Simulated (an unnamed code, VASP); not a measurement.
# TiSeS (TiSeS, 1T) in two plane-wave programs, part 2 of 3

One calculation is typed for both programs; each brings its own data sets. How far apart do they land? The cell is invented: As first built, before any earlier steps moved the atoms or strained the cell (in the runner's words): 3x3x1 conventional cells of the TiSe2 type (27 atoms: 9 S, 9 Ti, 9 Se); Se/S share their sites, the best of 600 random draws by like-pair counts in two shells; start lattice by linear mixing of the end members' cells; atoms moved at random by 0.02 A. It may not be a known or stable phase. Of the first pair: The structure shown is the start of the unnamed-code relaxation below; VASP solves that cell, so the two are compared at the walk's first step.

VASP 6.6.1 and the unnamed code.

So far: Set-up; the unnamed code: relaxation, PBE.

**3. VASP: single point, PBE, start cell, pair 1**

Level of this step: PBE, no spin polarisation; plane waves and PAW (S, Ti_sv, Se); invented cell (VASP).

The same cell, functional, mesh and smearing now go to VASP, with its own data sets.

Lines of VASP's logs that name or quote its potential files are left out.

Contents of INCAR:

```
SYSTEM = TiSeS
PREC = Accurate
ENCUT = 400
EDIFF = 1E-06
NELM = 120
ISMEAR = 1
SIGMA = 0.15
LREAL = .FALSE.
ALGO = Normal
GGA = PE
NBANDS = 128
LASPH = .TRUE.
LORBIT = 11
LWAVE = .FALSE.
LCHARG = .FALSE.
ISIF = 2
GGA_COMPAT = .FALSE.
KPAR = 4
```

Contents of POSCAR:

```
TiSeS
1.0
   10.4220000000      0.0000000000      0.0000000000
   -5.2110000000      9.0257200000      0.0000000000
    0.0000000000      0.0000000000      5.8495000000
S Ti Se
9 9 9
Direct
    0.2226283503      0.1112709014      0.7437045901
    0.2225383158      0.7739770345      0.7411573639
    0.4411822048      0.2208023293      0.2534917514
    0.4463483104      0.5578280735      0.2525344046
    0.5580506568      0.4491276042      0.7476194547
    0.7757065007      0.2239710516      0.2556799726
    0.7784341475      0.5564653014      0.2582442944
    0.8907221636      0.4467676817      0.7462176254
    0.8913986351      0.7791511370      0.7420463287
    0.9994037337      0.0042766671      0.9972647235
    0.9992270094      0.3357405282      0.0039832464
    0.0012270489      0.6696197090      0.9983759296
    0.3312475419      0.9970949686      0.0071459099
    0.3345197008      0.3350536024      0.9947516882
    0.3324750029      0.6628390865      0.9979314471
    0.6697541966      0.0033349140      0.0057269852
    0.6654028070      0.3306329024      0.0015727840
    0.6668706705      0.6684563669      0.0019488845
    0.1154363908      0.2238491777      0.2550474400
    0.1119647874      0.5551136087      0.2539362339
    0.2211195282      0.4441196935      0.7430036755
    0.1098019583      0.8857908289      0.2538849474
    0.5560584798      0.1095646663      0.7415676554
    0.4475117948      0.8878848446      0.2614069579
    0.5561717031      0.7790292630      0.7480468416
    0.8869900725      0.1095203485      0.7453115651
    0.7786924407      0.8906990246      0.2537994700
```

Contents of KPOINTS:

```
Automatic mesh
0
Gamma
3 3 4
0 0 0
```

The projector-augmented-wave data sets are S, Ti_sv and Se (PBE family, release 64).

The run is started by

```
mpirun -np 4 vasp_std
```

Numbers of over 12 decimals in the logs are rounded to 6 here.

Output:

```text
[banner, memory and clock lines left out]
running    4 mpi-ranks, on    1 nodes
 distrk:  each k-point on    1 cores,    4 groups
 distr:  one band on    1 cores,    1 groups

 POSCAR found type information on POSCAR S TiSe
 POSCAR found :  3 types and      27 ions
|                                                                             |
|               ----> ADVICE to this user running VASP <----                  |
|                                                                             |
|     You have a (more or less) 'large supercell' and for larger cells it     |
|     might be more efficient to use real-space projection operators.         |
|     Therefore, try LREAL= Auto in the INCAR file.                           |
|     Mind: For very accurate calculation, you might also keep the            |
|     reciprocal projection scheme (i.e. LREAL=.FALSE.).                      |
|                                                                             |

 LDA part: xc-table for (Slater+PW92), standard interpolation
 POSCAR, INCAR and KPOINTS ok, starting setup
 FFT: planning ... GRIDC
 FFT: planning ... GRID_SOFT
 FFT: planning ... GRID
 WAVECAR not read
 entering main loop
       N       E                     dE             d eps       ncg     rms          rms(c)
DAV:   1     0.241794009152E+04    0.24179E+04   -0.86218E+04  4872   0.144E+03
DAV:   2     0.241932397851E+03   -0.21760E+04   -0.21076E+04  4920   0.456E+02
DAV:   3    -0.156239776144E+03   -0.39817E+03   -0.38543E+03  7080   0.172E+02
DAV:   4    -0.197840735659E+03   -0.41601E+02   -0.41361E+02  7064   0.515E+01
DAV:   5    -0.201514599553E+03   -0.36739E+01   -0.36712E+01  7408   0.133E+01    0.400E+01
DAV:   6    -0.182625867322E+03    0.18889E+02   -0.34153E+02  6664   0.581E+01    0.346E+01
DAV:   7    -0.173326634549E+03    0.92992E+01   -0.18544E+02  6528   0.411E+01    0.152E+01
DAV:   8    -0.170365768008E+03    0.29609E+01   -0.19376E+01  6536   0.146E+01    0.622E+00
DAV:   9    -0.170842308900E+03   -0.47654E+00   -0.35982E+00  7144   0.502E+00    0.587E+00
DAV:  10    -0.170486896530E+03    0.35541E+00   -0.17689E+00  7192   0.500E+00    0.337E+00
DAV:  11    -0.170496521014E+03   -0.96245E-02   -0.18892E+00  6864   0.420E+00    0.224E+00
DAV:  12    -0.170419355169E+03    0.77166E-01   -0.33277E-01  6760   0.211E+00    0.870E-01
DAV:  13    -0.170415737094E+03    0.36181E-02   -0.55405E-02  7040   0.105E+00    0.373E-01
DAV:  14    -0.170415965748E+03   -0.22865E-03   -0.60444E-03  6712   0.339E-01    0.311E-01
DAV:  15    -0.170415913190E+03    0.52558E-04   -0.72740E-04  6664   0.134E-01    0.225E-01
DAV:  16    -0.170415806923E+03    0.10627E-03   -0.38358E-04  6976   0.110E-01    0.147E-01
DAV:  17    -0.170415732616E+03    0.74308E-04   -0.14438E-04  6824   0.522E-02    0.104E-01
DAV:  18    -0.170415685347E+03    0.47269E-04   -0.94286E-05  7152   0.355E-02    0.629E-02
DAV:  19    -0.170415663904E+03    0.21443E-04   -0.47795E-05  7016   0.292E-02    0.372E-02
DAV:  20    -0.170415652203E+03    0.11701E-04   -0.34590E-05  6576   0.203E-02    0.172E-02
DAV:  21    -0.170415650579E+03    0.16236E-05   -0.15618E-05  6704   0.125E-02    0.353E-03
DAV:  22    -0.170415650659E+03   -0.79854E-07   -0.10794E-06  3576   0.533E-03
   1 F= -.17041565E+03 E0= -.17041226E+03  d E =-.101746E-01
```

Hardware: 4 MPI ranks of Intel Xeon Platinum 8259CL at 2.50GHz (Skylake/Cascade Lake), shared host.

From OUTCAR (step 3):

```text
ion  position               nearest neighbor table
   1  0.223  0.111  0.744-  14 2.50  10 2.50  13 2.53
   2  0.223  0.774  0.741-  15 2.50  12 2.50  13 2.55
   3  0.441  0.221  0.253-  13 2.48  17 2.50  14 2.50
   4  0.446  0.558  0.253-  18 2.47  15 2.47  14 2.51
   5  0.558  0.449  0.748-  18 2.48  14 2.48  17 2.52
   6  0.776  0.224  0.256-  17 2.46  16 2.47  11 2.50
   7  0.778  0.556  0.258-  18 2.51  12 2.52  17 2.53
   8  0.891  0.447  0.746-  11 2.49  12 2.49  17 2.52
   9  0.891  0.779  0.742-  12 2.48  10 2.52  18 2.53
  10  0.999  0.004  0.997-  26 2.46  19 2.49  27 2.49   1 2.50   9 2.52  22 2.55
  11  0.999  0.336  0.004-  20 2.46   8 2.49   6 2.50  21 2.52  19 2.53  26 2.54
  12  0.001  0.670  0.998-  22 2.46   9 2.48   8 2.49   2 2.50   7 2.52  20 2.52
  13  0.331  0.997  0.007-  22 2.47   3 2.48  24 2.52   1 2.53   2 2.55  23 2.56
  14  0.335  0.335  0.995-   5 2.48  21 2.49  19 2.50   1 2.50   3 2.50   4 2.51
  15  0.332  0.663  0.998-  21 2.47   4 2.47  20 2.49  25 2.49   2 2.50  24 2.55
  16  0.670  0.003  0.006-   6 2.47  27 2.47  26 2.48  24 2.50  23 2.52  25 2.52
  17  0.665  0.331  0.002-   6 2.46   3 2.50  23 2.51   5 2.52   8 2.52   7 2.53
  18  0.667  0.668  0.002-   4 2.47   5 2.48  27 2.49  25 2.49   7 2.51   9 2.53
  19  0.115  0.224  0.255-  10 2.49  14 2.50  11 2.53
  20  0.112  0.555  0.254-  11 2.46  15 2.49  12 2.52
  21  0.221  0.444  0.743-  15 2.47  14 2.49  11 2.52
  22  0.110  0.886  0.254-  12 2.46  13 2.47  10 2.55
  23  0.556  0.110  0.742-  17 2.51  16 2.52  13 2.56
  24  0.448  0.888  0.261-  16 2.50  13 2.52  15 2.55
  25  0.556  0.779  0.748-  18 2.49  15 2.49  16 2.52
  26  0.887  0.110  0.745-  10 2.46  16 2.48  11 2.54
  27  0.779  0.891  0.254-  16 2.47  18 2.49  10 2.49

  LATTYP: Found a hexagonal cell.
 ALAT       =    10.4220000000
 C/A-ratio  =     0.5612646325

 Subroutine GETGRP returns: Found  1 space group operations
 (whereof  1 operations were pure point group operations)

The static configuration has the point symmetry C_1 .

 Found     19 irreducible k-points:

   k-points           NKPTS =     19   k-points in BZ     NKDIM =     19   number of bands    NBANDS=    128

   dimension x,y,z NGX =    70 NGY =   70 NGZ =   40
   dimension x,y,z NGXF=   140 NGYF=  140 NGZF=   80

   ENCUT  =  400.0 eV  29.40 Ry    5.42 a.u.  17.00 17.00  9.54*2*pi/ulx,y,z

   NELECT =     216.0000    total number of electrons

 k-points in reciprocal lattice and weights: Automatic mesh
   0.00000000  0.00000000  0.00000000       0.028
   0.33333333  0.00000000  0.00000000       0.056
   0.00000000  0.33333333  0.00000000       0.056
  -0.33333333  0.33333333  0.00000000       0.056
   0.33333333  0.33333333  0.00000000       0.056
   0.00000000  0.00000000  0.25000000       0.056
   0.33333333  0.00000000  0.25000000       0.056
   0.00000000  0.33333333  0.25000000       0.056
  -0.33333333  0.33333333  0.25000000       0.056
[...]
-0.33333333  0.33333333  0.50000000       0.056
   0.33333333  0.33333333  0.50000000       0.056

 average (electrostatic) potential at core
       1 -86.0493       2 -86.0743       3 -86.0753       4 -86.1181       5 -86.0411
       6 -86.1538       7 -85.9832       8 -86.0482       9 -86.0270      10 -76.5569
      11 -76.5871      12 -76.6788      13 -76.6666      14 -76.7227      15 -76.5663
      16 -76.4762      17 -76.7933      18 -76.6961      19 -52.9350      20 -52.9418
      21 -52.9637      22 -52.9387      23 -52.8769      24 -52.9048      25 -52.9238
      26 -52.9596      27 -52.9643

 E-fermi :   5.1357

 k-point     1 :       0.0000    0.0000    0.0000
  band No.  band energies     occupation
    ...
    101       3.7309      2.00000
    102       3.7742      2.00000
    103       3.8167      2.00000
    104       3.8313      2.00000
    105       3.8520      2.00000
    106       5.1832      0.49266
    107       5.2907     -0.05656
    108       5.3141     -0.07051
    109       5.3308     -0.06930
    110       5.3626     -0.05415
    ...

 k-point     2 :       0.3333    0.0000    0.0000
  band No.  band energies     occupation
    ...
    104       4.1622      2.00000
    105       4.2500      2.00000
    106       4.5494      2.00000
    107       4.7589      2.00220
    108       5.1294      1.07132
    109       5.2649     -0.00839
    110       5.5195     -0.00177
    111       5.6586     -0.00001
    112       5.6794     -0.00000
    113       5.6865     -0.00000
    ...

 k-point     3 :       0.0000    0.3333    0.0000
  band No.  band energies     occupation
    ...
    104       4.1654      2.00000
    105       4.2478      2.00000
    106       4.5375      2.00000
    107       4.7685      2.00291
    108       5.1277      1.08941
    109       5.2598      0.00639
    110       5.5173     -0.00190
    111       5.6653     -0.00001
    112       5.6769     -0.00000
    113       5.6874     -0.00000
    ...

  Total        0.1526644      0.3297197      2.7689822      0.1304302      0.1451092      0.0744322
  in kB        0.4445254      0.9600719      8.0626736      0.3797843      0.4225263      0.2167304
  external PRESSURE =       3.1557570 kB  Pullay stress =       0.0000000 kB

  energy-cutoff  :      400.00
  volume of cell :      550.24
      direct lattice vectors                 reciprocal lattice vectors
    10.422000000  0.000000000  0.000000000     0.095950873  0.055397243  0.000000000
    -5.211000000  9.025720000  0.000000000     0.000000000  0.110794485  0.000000000
     0.000000000  0.000000000  5.849500000     0.000000000  0.000000000  0.170954782

 POSITION                                       TOTAL-FORCE (eV/Angst)
 -----------------------------------------------------------------------------------
      1.74040      1.00430      4.35030         0.037708      0.100868      1.011370
     -1.71390      6.98570      4.33540        -0.091808      0.227173      1.159163
      3.44740      1.99290      1.48280         0.157684      0.054000     -0.974334
      1.74500      5.03480      1.47720         0.016517     -0.111418     -0.839105
      3.47560      4.05370      4.37320         0.056475     -0.189133      0.893935
      6.91730      2.02150      1.49560         0.061676      0.078781     -0.777069
      5.21310      5.02250      1.51060         0.014163      0.009041     -1.174798
      6.95500      4.03240      4.36500        -0.092569     -0.241743      0.975086
      5.23000      7.03240      4.34060        -0.089720     -0.074636      1.086688
     10.39350      0.03860      5.83350         0.806607     -0.462286     -0.955314
      8.66440      3.03030      0.02330        -0.938737      0.000439     -0.216278
     -3.47660      6.04380      5.84000        -0.691965     -0.503419     -1.093164
     -1.74360      8.99950      0.04180        -0.191712      0.437084     -0.758920
      1.74040      3.02410      5.81880         1.210814     -0.174247     -0.045947
      0.01100      5.98260      5.83740        -0.001148      0.361687      0.112843
      6.96280      0.03010      0.03350        -0.369548      0.418983      0.284275
      5.21190      2.98420      0.00920        -0.111473      0.802787      0.368538
      3.46680      6.03330      0.01140         0.766197     -1.147566     -0.092961
      0.03660      2.02040      1.49190        -0.142885     -0.020975      0.664238
     -1.72580      5.01030      1.48540        -0.115859      0.042385      0.864906
     -0.00980      4.00850      4.34620        -0.028455     -0.128933     -0.745102
     -3.47150      7.99490      1.48510        -0.078979      0.160244      0.836048
      5.22430      0.98890      4.33780        -0.201161      0.144303     -0.347561
      0.03720      8.01380      1.52910        -0.298707     -0.034146      0.420895
      1.73690      7.03130      4.37570         0.067280      0.022802     -0.774629
      8.67350      0.98850      4.35970         0.056942      0.264675     -0.842474
      3.47410      8.03920      1.48460         0.192662     -0.036750      0.959670
 -----------------------------------------------------------------------------------
    total drift:                                0.000432     -0.000178      0.000352

  FREE ENERGIE OF THE ION-ELECTRON SYSTEM (eV)
  ---------------------------------------------------
  free  energy   TOTEN  =      -170.4156506591 eV

  energy  without entropy=     -170.4054760381  energy(sigma->0) =     -170.41225912

 total charge
# of ion       s       p       d       tot
------------------------------------------
    1        1.356   2.332   0.000   3.688
    2        1.356   2.332   0.000   3.688
    3        1.356   2.337   0.000   3.693
    4        1.356   2.343   0.000   3.699
    5        1.357   2.336   0.000   3.693
    6        1.356   2.346   0.000   3.702
    7        1.358   2.325   0.000   3.682
    8        1.357   2.333   0.000   3.690
    9        1.357   2.330   0.000   3.687
   10        2.183   6.174   1.840  10.197
   11        2.181   6.173   1.836  10.190
   12        2.178   6.167   1.792  10.137
   13        2.178   6.163   1.802  10.143
   14        2.178   6.167   1.790  10.135
   15        2.184   6.178   1.841  10.203
   16        2.187   6.183   1.869  10.240
   17        2.173   6.156   1.759  10.088
   18        2.179   6.168   1.792  10.138
   19        1.474   2.383   0.039   3.896
   20        1.475   2.385   0.040   3.901
   21        1.475   2.384   0.040   3.900
   22        1.476   2.383   0.040   3.899
   23        1.476   2.363   0.037   3.876
   24        1.475   2.370   0.038   3.882
   25        1.475   2.383   0.040   3.897
   26        1.475   2.385   0.041   3.901
   27        1.474   2.393   0.041   3.908
--------------------------------------------------
tot         45.104  97.972  16.679 159.755

[... 3 further parts left out ...]
```

This run has no spin polarisation, so a moment on Ti, if there is one, isn't seen. The k-mesh is coarse for a metal.

**4. Differences**

Known differences besides the potentials themselves: the data sets hold 306 valence electrons in the unnamed code (on its default PAW (the set named soft_2) files) and 216 in VASP; the cutoff is 420 eV in the unnamed code and 400 eV in VASP. Total energies have different zeros and are not compared.

Forces on 10 of the 27 atoms, those with the largest forces and the largest differences (eV/Å; atoms numbered as in POSCAR):

```csv
atom,"unnamed code x, y, z","VASP x, y, z"
S2,"-0.092, 0.226, 1.171","-0.092, 0.227, 1.159"
S7,"0.015, 0.010, -1.185","0.014, 0.009, -1.175"
S9,"-0.089, -0.076, 1.097","-0.090, -0.075, 1.087"
Ti10,"0.793, -0.455, -0.948","0.807, -0.462, -0.955"
Ti12,"-0.684, -0.495, -1.083","-0.692, -0.503, -1.093"
Ti14,"1.194, -0.174, -0.049","1.211, -0.174, -0.046"
Ti18,"0.755, -1.134, -0.092","0.766, -1.148, -0.093"
Se19,"-0.142, -0.022, 0.635","-0.143, -0.021, 0.664"
Se21,"-0.026, -0.128, -0.714","-0.028, -0.129, -0.745"
Se27,"0.194, -0.037, 0.929","0.193, -0.037, 0.960"
```

The forces differ by 11 meV/Å r.m.s., which is 2.0 % of the r.m.s. force of 0.552 eV/Å (both taken over all components).

**5. The unnamed code: relaxation, PBE**

This run makes the geometry at which the two programs are then compared. The cell compared in this pair holds 631.67 Å³, against 550.24 Å³ for the pair before.

The structure compared here is the end of the unnamed-code relaxation.

This is the run of step 2 again, met here at its other cell.

(Continued in part 3 of 3.)

[Lines on the potential files, build, host, timing and source positions are cut from VASP's logs without a mark.]

[Logs are printed without paths, hosts, clocks, repeated set-up lines and the standing remarks that a program may print on its own settings, such as how far it seeks lower states.]

[Hosts, paths, dates, database ids (printed as entryN), source tags and the programs' standing remarks are cut or masked in the printed files.]

[VASP runs that did not converge can be left out without a line of their own.]
